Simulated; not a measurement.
## K₃TaF₈: K-41 nuclear quadrupole resonance

Cell: a computed structure from the Materials Project (it need not be an observed phase), taken as it stands.

Space group P6_3mc (No. 186); a = 8.2117, c = 6.2195 Å, γ = 120.00°.

| site | Wyckoff | site symmetry | x | y | z |
| --- | --- | --- | --- | --- | --- |
| K | 6c | .m. | 0.3086 | 0.1543 | 0.7452 |
| Ta | 2b | 3m. | 0.6667 | 0.3333 | 0.2396 |
| F9 | 2a | 3m. | 0.0000 | 0.0000 | 0.5040 |
| F11 | 6c | .m. | 0.5614 | 0.1229 | 0.0318 |
| F17 | 2b | 3m. | 0.6667 | 0.3333 | 0.5564 |
| F19 | 6c | .m. | 0.7998 | 0.5996 | 0.3181 |

One atom of each set is listed.

Method: Kohn–Sham DFT, r2SCAN, plane waves and PAW, scalar-relativistic, 500 eV cutoff, Γ-centred 3×3×4 k-points, Fermi–Dirac smearing 0.02 eV.

K-41: I = 3/2, Q = 73.40 mb (year-2017 value). Static lattice, zero field.

Task: At which frequencies do the K-41 NQR lines lie?

Result: For I = 3/2 there is one line, ν = (|C_Q|/2)(1 + η²/3)^½.

| site | atoms | V_zz (10²¹ V/m²) | C_Q (MHz) | η | line frequencies (MHz) |
| --- | --- | --- | --- | --- | --- |
| K | 6 | -1.57 | -2.79 | 0.08 | 1.40 |

Task: And for ³⁹K (I = 3/2, Q = 60.30 mb) on K?

Result: C_Q scales with Q to -2.30 MHz, with lines at 1.15 MHz.

Time and hardware: the run behind this (24 atoms in its input) took 97 s of wall time on one thread of Arm Neoverse V2. The command was `dft run input.yaml --threads 1 --pin off --max-ram 2560MiB --backend cpu --events-out ev --progress --plain --runs-dir out`. The host was shared, so the time is rough. The program was a development build.
